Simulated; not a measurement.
# TePt (R-3m): settings compared, part 2 of 2

Earlier steps stand in the parts before.

### 3 Single point, LDA, 21.29 Å³/atom (volume scaled by 0.94)

input.yaml

```yaml
crystal:
  lattice:
    - [1.9411146507, 1.1207030661, 6.5250558655]
    - [-1.9411146507, 1.1207030661, 6.5250558655]
    - [0.0, -2.2414061323, 6.5250558655]
  atoms:
    - { symbol: Pt, position: [0.1296666667, 0.1296666667, 0.1296666667] }
    - { symbol: Pt, position: [0.8703333333, 0.8703333333, 0.8703333333] }
    - { symbol: Te, position: [0.402, 0.402, 0.402] }
    - { symbol: Te, position: [0.598, 0.598, 0.598] }
hamiltonian:
  xc: lda
  pseudopotentials: { kind: paw }
kpoints:
  mp_grid: { grid: [8, 8, 8] }
scf:
  occupations: { method: fermi_dirac, width: 0.05 }
output:
  forces: true
  stress: true
  eigenvalues: true
  write_density: true
  write_potential: true
  elf: true
  volumetric_format: npy
```

Potentials or basis: built-in PAW.

Started as:

```
> dft run input.yaml --threads 2 --pin off --max-ram 5632MiB --backend cpu --events-out ev --progress --plain --runs-dir out
```

Output:

```text
Warning: RAYON_NUM_THREADS=2 ignored (pool sized by the plan → 2); use --threads N
basis.fft_grid_basis auto: the FFT boxes are laid along the combinations [[1, -1, 0], [0, 1, 0], [0, -1, 1]] of the cell's own vectors, 3.882, 6.899 and 3.882 Å long. The dense box has 27×48×27 points. Along the cell's own vectors, as sized, it would have 48×48×48, 3.16 times as many. Of the 12 symmetry operations that the crystal satisfies within crystal.symmetry.tolerance (time reversal apart; of a slab, those that keep its plane) the dense box along the cell's own vectors carries 12, and the one as laid loses 8 of those. basis.fft_grid_basis: typed keeps the cell's own vectors: state it where this run's energies or levels are differenced outside the engine with another run's, or held beside a run that keeps those vectors. Those combinations have planes normal to reciprocal vector 3, as the cell's own vectors have. Each planar average written beside output.write_density, output.write_potential has a row for each plane of the box: 27. The volumetric files lie along those combinations, not along the cell's own vectors: a cube or XSF file states them, and fields.json those of NumPy files.
Engine: dft, x86_64-unknown-linux-gnu
Pseudopotentials: kind: paw
Pseudopotential: Pt, paw, valence charge 18, recommended cutoff 420 eV (normal), Pt.paw
Pseudopotential: Te, paw, valence charge 16, recommended cutoff 420 eV (normal), Te.paw
[... 58 lines left out ...]
--- Stress (GPa, compression-positive) ---
        7.007339      -0.000000       0.000000
       -0.000000       7.007339       0.000000
        0.000000       0.000000       4.778341
  P = ⅓ Tr σ = 6.2643 GPa (62.643 kbar)
--- Band table (eV; the first three rows and the last of 65) ---
  k-point 0: bands = ["-83.1672", "-83.1386", "-37.4514", "-37.4514", "-37.2900", "-37.2900", "-37.2607", "-37.1341", "-21.7422", "-21.7422", "-21.7362", "-21.7362", "-21.7093", "-21.7093", "-21.7073", "-21.7073", "-21.7008", "-21.6983", "1.6974", "3.4285", "8.2934", "9.5909", "9.5909", "10.3175", "10.3175", "10.8041", "12.2826", "12.2826", "13.4168", "13.4168", "13.6957", "16.3252", "16.3252", "16.6315", "16.9682", "18.7081", "18.7081", "20.2309", "21.7489", "22.1282", "22.1282"]
  k-point 1: bands = ["-83.1663", "-83.1395", "-37.4544", "-37.4519", "-37.3161", "-37.2873", "-37.2352", "-37.1343", "-21.7423", "-21.7417", "-21.7366", "-21.7356", "-21.7099", "-21.7094", "-21.7073", "-21.7066", "-21.7003", "-21.6978", "1.8748", "3.4866", "8.4628", "9.6299", "9.6798", "10.1102", "10.5375", "10.8729", "11.8522", "12.0279", "13.3862", "13.4392", "13.7700", "15.0212", "16.2276", "16.8409", "17.4089", "18.0417", "18.2299", "20.8755", "21.4621", "22.0146", "22.5856"]
  k-point 2: bands = ["-83.1636", "-83.1422", "-37.4614", "-37.4527", "-37.3490", "-37.2813", "-37.2033", "-37.1356", "-21.7425", "-21.7406", "-21.7376", "-21.7341", "-21.7112", "-21.7094", "-21.7076", "-21.7051", "-21.6992", "-21.6964", "2.3516", "3.6543", "8.7561", "9.2568", "9.7807", "10.2946", "10.8776", "11.1247", "11.5576", "11.7500", "13.1123", "13.2606", "13.5948", "13.8640", "14.9973", "15.9316", "16.9060", "17.3795", "19.1034", "20.1201", "20.9989", "22.5014", "23.4598"]
  k-point 64: bands = ["-83.1672", "-83.1386", "-37.4513", "-37.4513", "-37.2900", "-37.2900", "-37.2607", "-37.1342", "-21.7423", "-21.7423", "-21.7361", "-21.7361", "-21.7100", "-21.7100", "-21.7066", "-21.7066", "-21.7018", "-21.6972", "2.3640", "2.4220", "9.6182", "9.6182", "9.6316", "10.2548", "10.2548", "10.5080", "12.2994", "12.2994", "13.4361", "13.4361", "13.7711", "13.8367", "16.9372", "16.9372", "17.6853", "17.6853", "19.3182", "20.3761", "20.3954", "22.5766", "22.5766"]
```

v_z.tsv:

```text
# z_ang	v_es[eV]	v_tot[eV]
# format = dft-planar-average/11
# xc	lda
# density_cutoff_ev	1680
# datasets	Pt=:simpson_from_first_knot:soft:shift=-1952590	Te=:simpson_from_first_knot:soft:shift=-2850044
# lattice	1.941114651	1.120703066	6.525055866
# lattice	-1.941114651	1.120703066	6.525055866
# lattice	0.000000000	-2.241406132	6.525055865
# sites	4
# site	78	0.000000000	-0.000000000	2.538246732
# site	78	0.000000000	-0.000000000	17.036920864
# site	52	0.000000000	-0.000000000	7.869217374
# site	52	0.000000000	-0.000000000	11.705950223
0.000000	7.860107e0	-3.964352e0
0.255529	7.943103e0	-3.863965e0
0.511059	8.118068e0	-3.645391e0
0.766588	8.236528e0	-3.476818e0
1.022118	8.301754e0	-3.372741e0
1.277647	8.496088e0	-3.157734e0
1.533176	9.023317e0	-2.622337e0
1.788706	9.910871e0	-1.725814e0
2.044235	1.095043e1	-6.676990e-1
2.299765	1.193805e1	3.444902e-1
2.555294	1.274993e1	1.171406e0
2.810823	1.327930e1	1.688399e0
3.066353	1.350720e1	1.878724e0
3.321882	1.356204e1	1.900069e0
3.577412	1.356204e1	1.900069e0
3.832941	1.350720e1	1.878724e0
4.088470	1.327930e1	1.688399e0
4.344000	1.274993e1	1.171406e0
4.599529	1.193805e1	3.444902e-1
4.855059	1.095043e1	-6.676990e-1
5.110588	9.910871e0	-1.725814e0
5.366117	9.023317e0	-2.622337e0
5.621647	8.496088e0	-3.157734e0
5.877176	8.301754e0	-3.372741e0
6.132706	8.236528e0	-3.476818e0
6.388235	8.118068e0	-3.645391e0
6.643764	7.943103e0	-3.863965e0
```

Run time: 8.3 s. Hardware: 2 threads of Intel Xeon at 2.70GHz, shared host; peak memory 0.49 GiB.

Results:

```yaml
Free_energy: -38145.6874 eV
Pressure: 6.3 GPa
Largest_force: 0.745 eV/Å
Band_gap_on_the_k_mesh: none (metal or under the smearing width)
```

Caveat: the PAW data sets come from PBE, with cores solved anew for the run's functional, which leaves a small shift of forces and pressure.

### 4 Single point, LDA, 21.75 Å³/atom (volume scaled by 0.96)

Changes to input.yaml since step 3:

```diff
@@ -2,5 +2,5 @@
   lattice:
-    - [1.9411146507, 1.1207030661, 6.5250558655]
-    - [-1.9411146507, 1.1207030661, 6.5250558655]
-    - [0.0, -2.2414061323, 6.5250558655]
+    - [1.9547849226, 1.1285956013, 6.5710084772]
+    - [-1.9547849226, 1.1285956013, 6.5710084772]
+    - [0.0, -2.2571912026, 6.5710084772]
   atoms:
@@ -21,5 +21 @@
   eigenvalues: true
-  write_density: true
-  write_potential: true
-  elf: true
-  volumetric_format: npy
```

Started as:

```
> dft run input.yaml --threads 2 --pin off --max-ram 5632MiB --backend cpu --events-out ev --progress --plain --runs-dir out
```

Wall time 8.7 s (2 threads of Intel Xeon at 2.70GHz, shared host); peak memory 0.48 GiB.

It converged, with:

| Quantity | Value |
| --- | --- |
| Free energy | -38145.7385 eV |
| Pressure | 2.8 GPa |
| Largest force | 0.441 eV/Å |
| Band gap on the k mesh | none (metal or under the smearing width) |

Caveat: the PAW data sets come from PBE, with cores solved anew for the run's functional, which leaves a small shift of forces and pressure.

### 5 Single point, LDA, 22.20 Å³/atom (volume scaled by 0.98)

Changes to input.yaml since step 4:

```diff
@@ -2,5 +2,5 @@
   lattice:
-    - [1.9547849226, 1.1285956013, 6.5710084772]
-    - [-1.9547849226, 1.1285956013, 6.5710084772]
-    - [0.0, -2.2571912026, 6.5710084772]
+    - [1.968266624, 1.1363792652, 6.6163272091]
+    - [-1.968266624, 1.1363792652, 6.6163272091]
+    - [0.0, -2.2727585304, 6.6163272091]
   atoms:
@@ -21 +21,5 @@
   eigenvalues: true
+  write_density: true
+  write_potential: true
+  elf: true
+  volumetric_format: npy
```

Started as:

```
> dft run input.yaml --threads 2 --pin off --max-ram 5632MiB --backend cpu --events-out ev --progress --plain --runs-dir out
```

It took 11 s on 2 threads of Intel Xeon at 2.70GHz, shared host; peak memory 0.5 GiB.

The run converged. Its results:

| Quantity | Value |
| --- | --- |
| Free energy | -38145.7531 eV |
| Pressure | -0.2 GPa |
| Largest force | 0.219 eV/Å |
| Band gap on the k mesh | none (metal or under the smearing width) |

Caveat: the PAW data sets come from PBE, with cores solved anew for the run's functional, which leaves a small shift of forces and pressure.

### 6 Single point, LDA, 22.65 Å³/atom

Changes to input.yaml since step 5:

```diff
@@ -2,5 +2,5 @@
   lattice:
-    - [1.968266624, 1.1363792652, 6.6163272091]
-    - [-1.968266624, 1.1363792652, 6.6163272091]
-    - [0.0, -2.2727585304, 6.6163272091]
+    - [1.9815661262, 1.1440577364, 6.6610334788]
+    - [-1.9815661262, 1.1440577364, 6.6610334788]
+    - [0.0, -2.2881154728, 6.6610334788]
   atoms:
@@ -21,5 +21 @@
   eigenvalues: true
-  write_density: true
-  write_potential: true
-  elf: true
-  volumetric_format: npy
```

Potentials or basis: built-in PAW.

Started as:

```
> dft run input.yaml --threads 2 --pin off --max-ram 5632MiB --backend cpu --events-out ev --progress --plain --runs-dir out
```

It took 8.5 s on 2 threads of Intel Xeon at 2.70GHz, shared host; peak memory 0.49 GiB.

It converged, with:

- Free energy: -38145.7354 eV
- Pressure: -2.9 GPa
- Largest force: 0.208 eV/Å
- Band gap on the k mesh: none (metal or under the smearing width)

Caveat: the PAW data sets come from PBE, with cores solved anew for the run's functional, which leaves a small shift of forces and pressure.

### 7 Single point, LDA, 23.10 Å³/atom (volume scaled by 1.02)

Changes to input.yaml since step 6:

```diff
@@ -2,5 +2,5 @@
   lattice:
-    - [1.9815661262, 1.1440577364, 6.6610334788]
-    - [-1.9815661262, 1.1440577364, 6.6610334788]
-    - [0.0, -2.2881154728, 6.6610334788]
+    - [1.9946894631, 1.1516344985, 6.7051475689]
+    - [-1.9946894631, 1.1516344985, 6.7051475689]
+    - [0.0, -2.303268997, 6.7051475689]
   atoms:
@@ -21 +21,5 @@
   eigenvalues: true
+  write_density: true
+  write_potential: true
+  elf: true
+  volumetric_format: npy
```

Started as:

```
> dft run input.yaml --threads 2 --pin off --max-ram 5632MiB --backend cpu --events-out ev --progress --plain --runs-dir out
```

It took 9.6 s on 2 threads of Intel Xeon at 2.70GHz, shared host; peak memory 0.51 GiB.

The run converged. Its results:

- Free energy: -38145.6894 eV
- Pressure: -5.2 GPa
- Largest force: 0.314 eV/Å
- Band gap on the k mesh: none (metal or under the smearing width)

Caveat: the PAW data sets come from PBE, with cores solved anew for the run's functional, which leaves a small shift of forces and pressure.

### 8 Single point, LDA, 23.56 Å³/atom (volume scaled by 1.04)

Changes to input.yaml since step 7:

```diff
@@ -2,5 +2,5 @@
   lattice:
-    - [1.9946894631, 1.1516344985, 6.7051475689]
-    - [-1.9946894631, 1.1516344985, 6.7051475689]
-    - [0.0, -2.303268997, 6.7051475689]
+    - [2.0076423551, 1.1591128541, 6.7486887082]
+    - [-2.0076423551, 1.1591128541, 6.7486887082]
+    - [0.0, -2.3182257083, 6.7486887082]
   atoms:
@@ -21,5 +21 @@
   eigenvalues: true
-  write_density: true
-  write_potential: true
-  elf: true
-  volumetric_format: npy
```

Started as:

```
> dft run input.yaml --threads 2 --pin off --max-ram 5632MiB --backend cpu --events-out ev --progress --plain --runs-dir out
```

Wall time 8.5 s (2 threads of Intel Xeon at 2.70GHz, shared host); peak memory 0.5 GiB.

Results (log left out):

```
Free energy            : -38145.6183 eV
Pressure               : -7.3 GPa
Largest force          : 0.522 eV/Å
Band gap on the k mesh : none (metal or under the smearing width)
```

Caveat: the PAW data sets come from PBE, with cores solved anew for the run's functional, which leaves a small shift of forces and pressure.

### 9 Single point, LDA, 24.01 Å³/atom (volume scaled by 1.06)

Changes to input.yaml since step 8:

```diff
@@ -2,5 +2,5 @@
   lattice:
-    - [2.0076423551, 1.1591128541, 6.7486887082]
-    - [-2.0076423551, 1.1591128541, 6.7486887082]
-    - [0.0, -2.3182257083, 6.7486887082]
+    - [2.0204302308, 1.1664959376, 6.7916751456]
+    - [-2.0204302308, 1.1664959376, 6.7916751456]
+    - [0.0, -2.3329918752, 6.7916751456]
   atoms:
@@ -21 +21,5 @@
   eigenvalues: true
+  write_density: true
+  write_potential: true
+  elf: true
+  volumetric_format: npy
```

Potentials or basis: built-in PAW.

Started as:

```
> dft run input.yaml --threads 2 --pin off --max-ram 5632MiB --backend cpu --events-out ev --progress --plain --runs-dir out
```

Run time: 12 s. Hardware: 2 threads of Intel Xeon at 2.70GHz, shared host; peak memory 0.51 GiB.

It converged, with:

* Free energy: -38145.5251 eV
* Pressure: -9.1 GPa
* Largest force: 0.711 eV/Å
* Band gap on the k mesh: none (metal or under the smearing width)

Caveat: the PAW data sets come from PBE, with cores solved anew for the run's functional, which leaves a small shift of forces and pressure.

### 10 Equation of state, LDA

This step only gathers the single runs of the series.

Results:

```
Equilibrium volume                        : 22.17 Å³/atom
Bulk modulus at fixed shape and positions : 140 GPa
Pressure derivative of the bulk modulus   : 5.1
```

Energy against volume, from the lowest point:
```
volume (Å³/atom)  energy (meV/atom)
          21.292              16.41
          21.745               3.64
          22.198               0.00
          22.651               4.41
          23.104              15.92
          23.557              33.69
          24.010              56.98
```

Caveat: the cell was scaled at fixed shape and fractional positions, which overstates the stiffness of a crystal with free parameters, most of all of layers and chains. Spin-orbit coupling is left out, which matters for the levels of Pt, Te.
